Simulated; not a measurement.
# AlGaP2: from a guess to a relaxed structure

Where does this trial cell of AlGaP2 go when cell and atoms are let free?

Program: an electronic-structure code. Level of theory: DFT PBE, scalar-relativistic, plane waves, PAW. These are calculated values, not measurements.

## (1) The structure to begin with

Symmetry: P-4m2, No. 115, tetragonal system. The conventional cell has a = 3.865 Å, b = 3.865 Å, c = 5.456 Å, α = 90.00°, β = 90.00°, γ = 90.00°. Al (site symmetry -4m2) has 4 P at 2.36 Å as nearest neighbours. Ga (site symmetry -4m2) has 4 P at 2.37 Å as nearest neighbours. P (site symmetry 2mm) is surrounded by 2 Al at 2.36 Å and 2 Ga at 2.37 Å.

Coordinates:

```xyz
4
Lattice="3.8655 0.0000 0.0000 0.0000 3.8655 0.0000 0.0000 0.0000 5.4556" Properties=species:S:1:pos:R:3 pbc="T T T"
Al    1.9327    1.9327    2.7278
Ga    0.0000    0.0000    0.0000
P     0.0000    1.9327    1.3660
P     1.9327    0.0000    4.0896
```

The start is a polymorph listed in a database, not an invented cell.

## (2) The guess as it stands, on a coarse mesh

Input file input.yaml:

```yaml
crystal:
  lattice:
    - [3.86549234, 0.0, 0.0]
    - [0.0, 3.86549234, 0.0]
    - [0.0, 0.0, 5.45560789]
  atoms:
    - { symbol: Al, position: [0.5, 0.5, 0.5] }
    - { symbol: Ga, position: [0.0, 0.0, 0.0] }
    - { symbol: P, position: [0.0, 0.5, 0.25039119] }
    - { symbol: P, position: [0.5, 0.0, 0.74960881] }
basis:
  ecutwfc: 420
kpoints:
  mp_grid: { grid: [4, 4, 4] }
hamiltonian:
  xc: pbe
scf:
  occupations: { method: gaussian, width: 0.1 }
  lower_state_search: "off"
output:
  forces: true
  stress: true
  eigenvalues: true
```

Launch:

```console
$ dft run input.yaml --threads 1 --pin off --max-ram 2560MiB --backend cpu --events-out ev --progress --plain --runs-dir out
```

What it wrote, cut to the lines that bear on the results:

```text
[...]
SCF converged after 7 iterations
Free energy (F): -5833.899490 eV
[...]
E sigma→0 (E₀):  -5833.899490 eV
Fermi energy:    6.832868 eV
[...]
--- Forces (eV/Å), atoms counted from 1 ---
  atom   1  Al    -0.00000000     0.00000000     0.00000000
  atom   2  Ga    -0.00000000     0.00000000     0.00000000
  atom   3  P      0.00000000     0.00000000     0.06849505
  atom   4  P      0.00000000     0.00000000    -0.06849505
[...]
--- Stress (GPa, compression-positive) ---
        2.447122       0.000000      -0.000000
        0.000000       2.447122       0.000000
       -0.000000       0.000000       1.682217
  P = ⅓ Tr σ = 2.1922 GPa (21.922 kbar)
--- Band table (eV; the first three rows and the last of 18) ---
  k-point 0: bands = ["-8.3613", "-8.2777", "-8.2777", "-8.2322", "-8.1964", "-5.9530", "-3.2972", "0.0216", "3.6364", "3.6364", "5.9788", "6.0234", "6.0234", "7.7010", "7.8742", "8.8533", "10.2382"]
[...]
```

It took 2.4 s on 1 thread of Intel Xeon Platinum 8488C (Sapphire Rapids), shared host; peak memory 0.4 GiB.

The probe gives pressure 2.2 GPa, largest force 0.07 eV/Å, gap on this mesh 1.62 eV. The coarse relaxation is skipped.

## (3) Full relaxation

Edit input.yaml of step 2 so:

```diff
@@ -13,3 +13,3 @@
 kpoints:
-  mp_grid: { grid: [4, 4, 4] }
+  mp_grid: { grid: [8, 8, 6] }
 hamiltonian:
@@ -17,4 +17,3 @@
 scf:
-  occupations: { method: gaussian, width: 0.1 }
-  lower_state_search: "off"
+  occupations: { method: gaussian, width: 0.02 }
 output:
@@ -23 +22,10 @@
   eigenvalues: true
+  write_density: true
+  write_potential: true
+  elf: true
+  volumetric_format: npy
+relax:
+  adjacent_minimum: "off"
+  f_tol: 0.01
+  max_steps: 80
+  cell: { stress_tol: 0.05 }
```

Launch:

```console
$ dft run input.yaml --threads 1 --pin off --max-ram 2560MiB --backend cpu --events-out ev --progress --plain --runs-dir out
```

What it wrote:

```text
Warning: RAYON_NUM_THREADS=1 ignored (pool sized by the plan → 1); use --threads N
Engine: dft, x86_64-unknown-linux-gnu
Pseudopotentials: kind: paw
Pseudopotential: Al, paw, valence charge 3, recommended cutoff 420 eV (normal), Al.paw
Pseudopotential: Ga, paw, valence charge 13, recommended cutoff 420 eV (normal), Ga.paw
Pseudopotential: P, paw, valence charge 5, recommended cutoff 420 eV (normal), P.paw
Functional definition: PBE
  parameter kappa = 0.804
  parameter beta = 0.06672455060314922
  exchange = pbe_x(kappa = kappa, mu = beta*pi^2/3)
  correlation = pbe_c(beta = beta)
Crystal: 4 atoms, lattice volume = 81.518 Å³
Basis set: ecut = 420 eV, 1611 PW (Γ), exchange–correlation on 54×54×80 points (8 copies of the dense FFT grid, shifted against one another)
Bands: 17, of which v1, the nominal top of the filled ones, is band 13 counted from 1 (12 counted from 0)
Symmetry: 8 space group operations
Space group: P-4m2 (ITA 115), of the structure as read, at distance tolerance 4.3e-5 Å
k-points: 60 of 384 (time reversal used)
Non-local potential: Al, projectors of the file, l = 0: 2, l = 1: 2, l = 2: 1
Non-local potential: Ga, projectors of the file, l = 0: 2, l = 1: 2, l = 2: 3, l = 3: 1
Non-local potential: P, projectors of the file, l = 0: 2, l = 1: 2, l = 2: 2
PAW form: soft (Blöchl's): semilocal exchange-correlation on the pseudo side does not see the compensation charge
PAW one-centre angular grid: Al, 110 points (default); XC on 64 Gauss nodes
PAW one-centre angular grid: Ga, 590 points (default); XC on 64 Gauss nodes
PAW one-centre angular grid: P, 110 points (default); XC on 64 Gauss nodes
Initial density: superposition of atomic densities (neutral atoms: chi_scale 0, normalization atom), corrected by the library's trained network
Initial wavefunctions: pseudopotential atomic-orbital guess
Functional: x = pbe(κ = 0.804, μ = 0.2195149727645171), c = pbe(β = 0.06672455060314922)
SCF iter   1: F=—  HF=-5833.980691 eV  |F-HF|=—  |Δ(HF+E_count)|=         —  Δρ=1.42e-3  dr2=2.80e-3  ethr=1.77e-3  ⟨swp⟩=7.4  Hψ=6557  notcnv=0
preconditioner: auto → none  [insulator: Δε(μ)=1.613 eV  Ē_g=12.248 eV  σ=0.020 eV  W_gap=1.00  n_scr=14 (ndim 8)  ℏωp=21.0 eV  f_vac=0.000  D(μ)=0.00/eV (n_scr^D=0)  ε∞_Penn≈3.9]
SCF iter   2: F=—  HF=-5833.978101 eV  |F-HF|=—  |Δ(HF+E_count)|=   2.59e-3  Δρ=8.00e-4  dr2=3.96e-4  ethr=1.08e-5  ⟨swp⟩=2.9  Hψ=2669  notcnv=0
SCF iter   3: F=—  HF=-5833.978032 eV  |F-HF|=—  |Δ(HF+E_count)|=   6.83e-5  Δρ=2.54e-4  dr2=4.21e-5  ethr=1.52e-6  ⟨swp⟩=2.0  Hψ=1809  notcnv=0
SCF iter   4: F=—  HF=-5833.978017 eV  |F-HF|=—  |Δ(HF+E_count)|=   1.52e-5  Δρ=1.06e-4  dr2=8.38e-6  ethr=1.62e-7  ⟨swp⟩=2.0  Hψ=1684  notcnv=0
SCF iter   5: F=—  HF=-5833.978024 eV  |F-HF|=—  |Δ(HF+E_count)|=   7.40e-6  Δρ=2.91e-5  dr2=1.11e-6  ethr=3.22e-8  ⟨swp⟩=3.0  Hψ=1963  notcnv=0
SCF iter   6: F=—  HF=-5833.978025 eV  |F-HF|=—  |Δ(HF+E_count)|=   8.30e-8  Δρ=1.37e-5  dr2=1.06e-7  ethr=4.27e-9  ⟨swp⟩=2.0  Hψ=1722  notcnv=0
SCF iter   7: F=-5833.978025 eV  HF=-5833.978025 eV  |F-HF|=7.50e-9  |Δ(HF+E_count)|=   1.21e-7  Δρ=3.52e-6  dr2=7.52e-9  ethr=3.85e-10  ⟨swp⟩=10.6  Hψ=7749  notcnv=0
SCF 1 converged in 7 iterations: F = -5833.978025 eV  dr2 = 7.52e-9
relax step   1: F+E_penalty+E_count = -5833.97802468 eV  Δ(F+E_penalty+E_count) = +0.000e0 eV  max|allowed force component| = 5.145e-2 eV/Å  Δτ_max = 0.0000 Å  P = +2.061 GPa  Ω = 81.518 Å³  (7 SCF iters, dr2 threshold 1.00e-7 eV, accepted)
Crystal: 4 atoms, lattice volume = 82.997 Å³
Basis set: ecut = 420 eV, 1659 PW (Γ), exchange–correlation on 54×54×80 points (8 copies of the dense FFT grid, shifted against one another)
Initial density: handed on by an earlier stage of this run
Initial wavefunctions: those handed on with the density
iter 1 solved again at ethr=4.42e-6 eV; its pass at ethr=3.10e-3 eV (dr2=1.15e-3 eV) is discarded
SCF iter   1: F=—  HF=-5833.990075 eV  |F-HF|=—  |Δ(HF+E_count)|=         —  Δρ=9.55e-4  dr2=1.20e-3  ethr=4.42e-6  ⟨swp⟩=2.0  Hψ=6875  notcnv=0
preconditioner: auto → none  [insulator: Δε(μ)=1.652 eV  Ē_g=12.188 eV  σ=0.020 eV  W_gap=1.00  n_scr=14 (ndim 8)  ℏωp=20.8 eV  f_vac=0.000  D(μ)=0.00/eV (n_scr^D=0)  ε∞_Penn≈3.9]
SCF iter   2: F=—  HF=-5833.989795 eV  |F-HF|=—  |Δ(HF+E_count)|=   2.80e-4  Δρ=3.69e-4  dr2=1.40e-4  ethr=4.42e-6  ⟨swp⟩=2.0  Hψ=1471  notcnv=0
SCF iter   3: F=—  HF=-5833.989748 eV  |F-HF|=—  |Δ(HF+E_count)|=   4.77e-5  Δρ=1.66e-4  dr2=4.38e-5  ethr=5.37e-7  ⟨swp⟩=2.0  Hψ=1732  notcnv=0
SCF iter   4: F=—  HF=-5833.989742 eV  |F-HF|=—  |Δ(HF+E_count)|=   6.00e-6  Δρ=5.38e-5  dr2=5.93e-6  ethr=1.68e-7  ⟨swp⟩=2.0  Hψ=1795  notcnv=0
SCF iter   5: F=-5833.989741 eV  HF=-5833.989741 eV  |F-HF|=1.78e-7  |Δ(HF+E_count)|=   3.91e-7  Δρ=1.78e-5  dr2=1.81e-7  ethr=1.54e-9  ⟨swp⟩=10.1  Hψ=8733  notcnv=0
SCF 2 converged in 5 iterations: F = -5833.989741 eV  dr2 = 1.81e-7
relax step   2: F+E_penalty+E_count = -5833.98974146 eV  Δ(F+E_penalty+E_count) = -1.172e-2 eV  max|allowed force component| = 1.227e-2 eV/Å  Δτ_max = 0.0032 Å  P = +0.526 GPa  Ω = 82.997 Å³  energy of the carried Pulay correction = -3.259e-4 eV  (5 SCF iters, dr2 threshold 4.00e-7 eV, accepted)
Crystal: 4 atoms, lattice volume = 83.517 Å³
iter 1 solved again at ethr=5.53e-7 eV; its pass at ethr=3.10e-3 eV (dr2=1.44e-4 eV) is discarded
SCF iter   1: F=—  HF=-5833.990603 eV  |F-HF|=—  |Δ(HF+E_count)|=         —  Δρ=3.27e-4  dr2=1.43e-4  ethr=5.53e-7  ⟨swp⟩=2.9  Hψ=6724  notcnv=0
preconditioner: auto → none  [insulator: Δε(μ)=1.664 eV  Ē_g=12.164 eV  σ=0.020 eV  W_gap=1.00  n_scr=14 (ndim 8)  ℏωp=20.7 eV  f_vac=0.000  D(μ)=0.00/eV (n_scr^D=0)  ε∞_Penn≈3.9]
SCF iter   2: F=—  HF=-5833.990527 eV  |F-HF|=—  |Δ(HF+E_count)|=   7.56e-5  Δρ=1.30e-4  dr2=1.72e-5  ethr=5.48e-7  ⟨swp⟩=2.0  Hψ=1424  notcnv=0
SCF iter   3: F=—  HF=-5833.990528 eV  |F-HF|=—  |Δ(HF+E_count)|=   1.43e-6  Δρ=5.69e-5  dr2=5.48e-6  ethr=6.62e-8  ⟨swp⟩=3.0  Hψ=1815  notcnv=0
SCF iter   4: F=—  HF=-5833.990528 eV  |F-HF|=—  |Δ(HF+E_count)|=   5.64e-7  Δρ=1.93e-5  dr2=7.72e-7  ethr=2.11e-8  ⟨swp⟩=2.0  Hψ=1791  notcnv=0
SCF iter   5: F=-5833.990528 eV  HF=-5833.990528 eV  |F-HF|=2.63e-8  |Δ(HF+E_count)|=   3.57e-8  Δρ=6.30e-6  dr2=2.31e-8  ethr=1.54e-9  ⟨swp⟩=11.4  Hψ=7970  notcnv=0
SCF 3 converged in 5 iterations: F = -5833.990528 eV  dr2 = 2.31e-8
relax step   3: F+E_penalty+E_count = -5833.99052783 eV  Δ(F+E_penalty+E_count) = -7.864e-4 eV  max|allowed force component| = 1.496e-3 eV/Å  Δτ_max = 0.0010 Å  P = +0.021 GPa  Ω = 83.517 Å³  energy of the carried Pulay correction = -4.390e-4 eV  (5 SCF iters, dr2 threshold 4.00e-7 eV, accepted)
Initial wavefunctions: pseudopotential atomic-orbital guess (no wavefunctions were taken with the density)
iter 1 solved again at ethr=3.80e-7 eV; its pass at ethr=3.10e-3 eV (dr2=9.89e-5 eV) is discarded
SCF iter   1: F=—  HF=-5833.990172 eV  |F-HF|=—  |Δ(HF+E_count)|=         —  Δρ=2.23e-4  dr2=9.74e-7  ethr=3.80e-7  ⟨swp⟩=3.3  Hψ=9279  notcnv=0
preconditioner: auto → none  [insulator: Δε(μ)=1.668 eV  Ē_g=12.164 eV  σ=0.020 eV  W_gap=1.00  n_scr=14 (ndim 8)  ℏωp=20.7 eV  f_vac=0.000  D(μ)=0.00/eV (n_scr^D=0)  ε∞_Penn≈3.9]
SCF iter   2: F=—  HF=-5833.990783 eV  |F-HF|=—  |Δ(HF+E_count)|=   6.11e-4  Δρ=1.13e-4  dr2=3.39e-7  ethr=3.74e-9  ⟨swp⟩=2.1  Hψ=1817  notcnv=0
SCF iter   3: F=—  HF=-5833.990986 eV  |F-HF|=—  |Δ(HF+E_count)|=   2.03e-4  Δρ=2.51e-5  dr2=7.48e-8  ethr=1.30e-9  ⟨swp⟩=2.0  Hψ=1832  notcnv=0
SCF iter   4: F=—  HF=-5833.990996 eV  |F-HF|=—  |Δ(HF+E_count)|=   9.73e-6  Δρ=2.49e-6  dr2=4.20e-9  ethr=2.88e-10  ⟨swp⟩=2.0  Hψ=1810  notcnv=0
SCF iter   5: F=—  HF=-5833.990996 eV  |F-HF|=—  |Δ(HF+E_count)|=   7.34e-8  Δρ=8.07e-7  dr2=1.03e-9  ethr=1.61e-11  ⟨swp⟩=3.3  Hψ=2115  notcnv=0
SCF iter   6: F=—  HF=-5833.990996 eV  |F-HF|=—  |Δ(HF+E_count)|=   4.15e-9  Δρ=3.58e-7  dr2=1.67e-10  ethr=3.97e-12  ⟨swp⟩=2.0  Hψ=1256  notcnv=0
SCF iter   7: F=-5833.990996 eV  HF=-5833.990996 eV  |F-HF|=2.91e-11  |Δ(HF+E_count)|=   1.07e-9  Δρ=1.08e-7  dr2=1.83e-11  ethr=1.00e-12  ⟨swp⟩=7.7  Hψ=5647  notcnv=0
SCF 4 converged in 7 iterations: F = -5833.990996 eV  dr2 = 1.83e-11
relax step   4: F+E_penalty+E_count = -5833.99099567 eV  Δ(F+E_penalty+E_count) = -4.678e-4 eV  max|allowed force component| = 1.467e-3 eV/Å  Δτ_max = 0.0000 Å  P = +0.027 GPa  Ω = 83.517 Å³  stress off target by 3.11e-2 GPa  SCF on the basis re-selected at this cell (its energy is not comparable with the rows above)  (7 SCF iters)
basis re-selected at this cell: Δ(F+E_penalty+E_count) = -4.678e-4 eV, ΔP = +0.006 GPa vs the last step (what re-selecting the basis moved, of the pressure what is left beyond the Pulay correction that the steps carried, after the strain that the cell walked since its last selection, with what the two solves' SCF thresholds leave and, on support functions, any second-order correction that the steps lacked; it is no measure of the basis error at this ecutwfc). This SCF's stress stands 3.11e-2 GPa from its target on what of the cell is left free (relax.cell.stress_tol is 5.00e-2 GPa) and its largest allowed force component is 1.47e-3 eV/Å (relax.f_tol is 1.00e-2 eV/Å): within both
SCF converged after 7 iterations
Free energy (F): -5833.990996 eV
Harris-Foulkes:  -5833.990996 eV  (|F-HF|=2.91e-11)
Internal energy: -5833.990996 eV  (E = F + TS)
E sigma→0 (E₀):  -5833.990996 eV
Fermi energy:    6.576624 eV
--- Per-component energies (eV) ---
  E_band       = -68.123335
  E_kinetic    = 278.467289
  E_local      = -2599.292710  (includes V_loc(G=0)·N_el)
  E_nonlocal   = 503.442560
  E_hartree    = 1194.139385
  E_xc         = -231.499447
  E_vxc        = -208.014835  (∫ρ·V_xc dr)
  E_paw        = -3595.601509  (= ΣΔE_a)
  E_vpaw       = -431.004442  (= ΣTr[D̂ρ^β])
  E_aug_tail   = -0.000099  (compensation charges beyond the density's cutoff)
  E_ewald      = -1383.646465
  E_smearing   = -0.000000  (= −TS)
  E_closure    = 0.000000  (closes the sum)
  Σ components = -5833.990996   (vs F -5833.990996, Δ=0.00e0)
--- Forces (eV/Å), atoms counted from 1 ---
  atom   1  Al     0.00000000    -0.00000000     0.00000000
  atom   2  Ga     0.00000000    -0.00000000     0.00000000
  atom   3  P     -0.00000000     0.00000000     0.00146679
  atom   4  P     -0.00000000     0.00000000    -0.00146679
  max |Σ_I F_I| component: 8.33e-17 eV/Å
--- Stress (GPa, compression-positive) ---
        0.024612      -0.000000      -0.000000
       -0.000000       0.024612      -0.000000
       -0.000000       0.000000       0.031100
  P = ⅓ Tr σ = 0.0268 GPa (0.268 kbar)
--- Band table (eV; the first three rows and the last of 60) ---
  k-point 0: bands = ["-8.5923", "-8.5125", "-8.5125", "-8.4680", "-8.4413", "-6.0701", "-3.5220", "-0.1615", "3.4285", "3.4285", "5.6973", "5.7425", "5.7425", "7.4809", "7.5521", "8.4407", "9.9532"]
  k-point 1: bands = ["-8.5934", "-8.5126", "-8.5126", "-8.4676", "-8.4413", "-5.9648", "-3.8369", "0.2685", "3.5305", "3.5305", "5.0184", "5.4811", "5.4811", "7.4306", "8.0754", "8.9493", "9.6535"]
  k-point 2: bands = ["-8.5954", "-8.5129", "-8.5129", "-8.4669", "-8.4413", "-5.6605", "-4.4684", "1.2331", "3.8261", "3.8267", "3.8267", "4.9179", "4.9179", "7.7050", "8.7648", "8.9689", "9.8518"]
  k-point 59: bands = ["-8.5680", "-8.5680", "-8.4824", "-8.4687", "-8.4448", "-3.4626", "-3.4626", "-0.4223", "0.6489", "2.3966", "2.5986", "2.7501", "2.7501", "10.2344", "10.2344", "10.7129", "11.3431"]
--- Relaxed structure (3 steps of the walk, 3 accepted, 1 SCFs on fresh bases) ---
  F+E_penalty+E_count = -5833.99099567 eV   max|allowed force component| = 1.467e-3 eV/Å   (the final SCF, on the basis selected at the relaxed cell)
  cell:  # Å, volume = 83.5171 Å³
    - [3.8960751200234713, 8.584817082381407e-35, -4.1207121995430754e-33]
    - [8.584817082381407e-35, 3.8960751200234713, 0.0]
    - [-5.8158154281186486e-33, 0.0, 5.501999870617785]
  atoms:
    - { symbol: Al, position: [0.5, 0.5, 0.5000000000000001] }
    - { symbol: Ga, position: [2.319914389884179e-34, 5.714926953711068e-135, -3.2944368572595385e-83] }
    - { symbol: P, position: [-1.1677421425591504e-34, 0.5, 0.25115651125681] }
    - { symbol: P, position: [0.5, -2.6727647100921956e-51, 0.7488434887431903] }
```

Wall time 60 s (1 thread of Intel Xeon Platinum 8488C (Sapphire Rapids), shared host); peak memory 0.49 GiB.

Step by step:

| step | E - E(step 1) (eV/cell) | largest force component (eV/Å) | pressure (GPa) | volume (Å³) |
| --- | --- | --- | --- | --- |
| 1 | 0.0000 | 0.0514 | 2.06 | 81.52 |
| 2 | -0.0117 | 0.0123 | 0.53 | 83.00 |
| 3 | -0.0125 | 0.0015 | 0.02 | 83.52 |
| 4 | -0.0130 | 0.0015 | 0.03 | 83.52 |

Step 1 is the start. Step 4 repeats the geometry before it on a plane-wave basis chosen anew for that cell, so its energy need not be comparable with the rows above.

|  | before | after | change |
| --- | --- | --- | --- |
| a (Å) | 3.865 | 3.896 | +0.8 % |
| b (Å) | 3.865 | 3.896 | +0.8 % |
| c (Å) | 5.456 | 5.502 | +0.9 % |
| volume (Å³/atom) | 20.38 | 20.88 | +2.5 % |
| shortest distance (Å) | 2.364 | 2.381 | +0.7 % |
| space group (0.01 Å) | P-4m2 | P-4m2 | same |

The run keeps the 8 symmetry operations of the start, so it could not have lowered the symmetry.

Density in a lattice plane of the grid's cell (edges 3.90 and 5.50 Å, at 0.000 of the third edge), which holds Ga and P.

Ten even steps from '0' (0.01 e/Å³) to '9' (52.41 e/Å³):
```
4200000000000002
0000000000000000
0000000000000000
0000000000000000
0000000000000000
0000000000000000
0000000000000000
0000000000000000
0000000000000000
0000000000000000
0000000000000000
0000000000000000
0000000000000000
0000000000000000
0000000000000000
0000000000000000
0000000000000000
0000000000000000
4200000000000002
9510000000000015
```
Columns run along the first of these edges and rows up along the second, over one cell in 16 and 20 even steps from the bottom left corner. Atoms in the plane (fractional): Ga at (0.00, 1.00), P at (0.50, 0.75).

ELF in the same plane.

Ten even steps from '0' (0.01) to '9' (0.90):
```
0012478888874210
1123699989996321
2236999757999632
2357996101699753
2357883000388753
1246774000477642
0125677545776521
0013578888875310
0001357888753100
0000135666531000
0000012343210000
0000000111000000
0000000000000000
1110000000000011
2221000000000122
2222100000001222
2222210000012222
1122221101122221
0012233323332210
5002345666543200
```
Columns run along the first of these edges and rows up along the second, over one cell in 16 and 20 even steps from the bottom left corner. Atoms in the plane (fractional): Ga at (0.00, 1.00), P at (0.50, 0.75).

Both are smooth fields of the valence electrons: close to the nuclei they are not physical.

Maxima of ELF outside the ion cores: 0.95 on the Al–P line, 1.1 Å from Al; 0.90 on the P–Ga line, 0.8 Å from P.

## (4) What came out

| quantity | value |
| --- | --- |
| symmetry at the end (tolerance 0.02 Å) | space group P-4m2 (No. 115) |
| conventional cell | a = 3.896 Å, b = 3.896 Å, c = 5.502 Å, α = 90.00°, β = 90.00°, γ = 90.00° |
| volume | 20.88 Å³/atom |
| energy over the elements, black P | -0.53 eV/atom |
| gap on the mesh | 1.67 eV |

What this shows: The space group P-4m2 (No. 115) is kept, and the volume per atom grows by 2.5 % from the first guess. A negative formation energy is needed for stability but isn't enough; other structures and compounds were not set against it here. No finished test with a distortion of lower symmetry is shown, so the end may be a saddle point.
